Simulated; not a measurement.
LDA, PBE, PBEsol and r²SCAN on Li

```
Li
1.0
     0.00000    2.16683    2.16683
     2.16683    0.00000    2.16683
     2.16683    2.16683    0.00000
Li
1
Direct
  0.00000 0.00000 0.00000
```

Structure from Materials Project entry mp-51 (possibly hypothetical), not relaxed further.

One fixed cell is solved with several functionals by LAPW (all electrons), scalar-relativistically. A positive pressure means that the functional wants a larger cell.

Settings: a Γ-centred 16×16×16 k mesh, Fermi–Dirac smearing of 0.08 eV, basis error target 0.5 meV/atom, no spin polarisation.

```csv
setting,P (GPa),"lowest level at Γ above −25 eV, from the valence-band top or, without a gap, the Fermi level (eV)"
LDA,-0.94,?
PBEsol,-0.10,-3.55
r²SCAN,?,-3.91
PBE,-0.09,-3.55
```

Fill in "P (GPa)" for the row "r²SCAN".

0.42.

Fill in "lowest level at Γ above −25 eV, from the valence-band top or, without a gap, the Fermi level (eV)" for the row "LDA".

-3.49.

Timing: 4 timed runs behind this took 1.9 to 4.8 s of wall time each, on one thread of Arm Neoverse V1 (where recorded). Some hosts were shared with other jobs. The program was a development build.
